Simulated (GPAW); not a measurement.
Runs of GPAW 26.7.0 on InP. Symmetry: P6_3mc, No. 186, hexagonal system. Conventional cell: a = 4.168 Å, b = 4.168 Å, c = 6.840 Å, α = 90.00°, β = 90.00°, γ = 120.00°. In (site symmetry 3m) has 4 P at 2.55 to 2.56 Å as nearest neighbours. P (site symmetry 3m) has 4 In at 2.55 to 2.56 Å as nearest neighbours. Measurements of this composition are mostly on another form, of space group No. 216.

```csv
task,level,potentials or basis,smearing,response ecut,maxiter,response k mesh,response bands,kernels,gap on the mesh (eV),pressure (GPa)
dielectric tensor,LDA,"the program's PAW data sets (release 1.2.1) made for this functional, pw",fermi-dirac 0.001 eV,80 eV,150,13 × 13 × 7,58,"["RPA", "LR0.2", "LR0.1"]",0.41,-
dielectric tensor,PBEsol,"PAW data sets generated in the run's folder for this functional, pw",fermi-dirac 0.001 eV,80 eV,150,13 × 13 × 7,58,"["RPA", "LR0.1", "ALDA_X"]",0.55,-
single point,LDA,"the program's PAW data sets (release 1.2.1) made for this functional, pw",fermi-dirac 0.05 eV,-,120,-,-,-,0.41,-4.0
single point,PBEsol,"PAW data sets generated in the run's folder for this functional, pw",fermi-dirac 0.05 eV,-,120,-,-,-,0.55,(a)
```

Alike in all rows: no spin polarisation; cell as given; k mesh 6 × 6 × 3; cutoff (eV) 450.

Question: Estimate the missing entries.

Answer: (a) -2.2.

Caveats: spin-orbit coupling is left out, which moves the levels of the heavy elements; the dielectric constant isn't converged in the k mesh (some runs); the gap is small at this level, which inflates the dielectric constant (some runs); the long-wavelength limit can be off by a per cent or two (some runs); an odd mesh through Γ misses points on the zone boundary, where band edges often lie (some runs); the cutoff is short for stress and forces, so pressures can be off by a GPa or more (some runs).

A k mesh can miss the band edges, and the runs leave out spin-orbit coupling on In.

Runs at the PBE level aren't shown here.

Run times: 4 timed runs behind this (inputs of 4 atoms) took 22 s to 13 min of wall time each, on one thread of various Arm Neoverse and Intel Xeon processors. Of these: LDA single point, 22 s; PBEsol single point, 26 s. The times give a sense of scale, and aren't a controlled comparison. The hosts were shared with other jobs, which can slow a run.
